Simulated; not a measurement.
**AuSb2 (Sb2Au-type): zero-pressure volume and bulk modulus with PBE + D4**

One table from this session's results is given with a row withheld; the runs are named, their logs left out.

Computed with an electronic-structure code (DFT PBE + D4, scalar-relativistic, plane waves, PAW, unless a step's input says otherwise).

2 further runs of the same task are left out: 2 for a known fault of the program. Runs told in other sessions of the task aren't counted.

**The structure to begin with**

The structure is cubic, space group Fm-3m (No. 225). Conventional cell: a = 6.656 Å, b = 6.656 Å, c = 6.656 Å, α = 90.00°, β = 90.00°, γ = 90.00°. Sb (site symmetry -43m) has 4 Au at 2.88 Å in its first shell of neighbours. Au (site symmetry m-3m) has 8 Sb at 2.88 Å in its first shell of neighbours.

As a file:

```xyz
3
Lattice="0.0000 3.3280 3.3280 3.3280 0.0000 3.3280 3.3280 3.3280 0.0000" Properties=species:S:1:pos:R:3 pbc="T T T"
Sb    1.6640    1.6640    1.6640
Sb    4.9920    4.9920    4.9920
Au    0.0000    0.0000    0.0000
```

An earlier run on this cell at PBE gave 9.40 GPa at 24.573 Å³/atom (6×6×6 mesh), no gap. The cell is compressed at this level.

Set-up of the first run:

Contents of input.yaml:

```yaml
crystal:
  lattice:
    - [0.0, 3.3280001941, 3.3280001941]
    - [3.3280001941, 0.0, 3.3280001941]
    - [3.3280001941, 3.3280001941, 0.0]
  atoms:
    - { symbol: Sb, position: [0.25, 0.25, 0.25] }
    - { symbol: Sb, position: [0.75, 0.75, 0.75] }
    - { symbol: Au, position: [0.0, 0.0, 0.0] }
basis:
  ecutwfc: 420
  ecutrho_ratio: 4
kpoints:
  mp_grid: { grid: [6, 6, 6] }
hamiltonian:
  xc: pbe
  dispersion: d4
scf:
  occupations: { method: gaussian, width: 0.05 }
output:
  forces: true
  stress: true
  eigenvalues: true
```

On the command line:

```bash
$ dft run input.yaml --threads 4 --pin off --max-ram 8192MiB --backend cpu --events-out ev --progress --plain --runs-dir out
```

Steps of the session up to this table: At the given cell; Stepping to 25.526 Å³/atom; Stepping to 26.132 Å³/atom; Volume × 0.98 of the new zero; Volume × 1.02 of the new zero; Volume × 0.96 of the new zero; Volume × 1.04 of the new zero.

One of the session's tables, all rows but one given; the rest of the session is left out.

It belongs to the step «Energy and pressure against volume». 

```
volume (Å³/atom)  energy (meV/atom)  pressure (GPa)
          25.087              11.61            3.68
          25.609               2.80            1.74
          26.132               0.00            0.01
          26.655                  ?               ?
          27.177               9.80           -2.89
```

**Question.** Estimate the row for volume (Å³/atom) = 26.655.

Worked estimate for «energy (meV/atom)». A straight line through the neighbours (26.132, 0.00) and (27.177, 9.80) gives 0.00 + (9.80 − 0.00) × (26.655 − 26.132) / (27.177 − 26.132) = 4.90; a parabola fitted to 3 rows on both sides gives 2.34.

As computed: energy (meV/atom): 2.53; pressure (GPa): -1.53. In «energy (meV/atom)» the line misses by +2.37 and the parabola by -0.19.

Time and hardware: 8 of the runs behind this (inputs of 3 atoms) took 0.79 to 1.1 s of wall time each (median 0.93 s), on 4 threads of Arm Neoverse V1. Of these: PBE single point, 0.79 s. The hosts were shared with other jobs. The program was a development build.
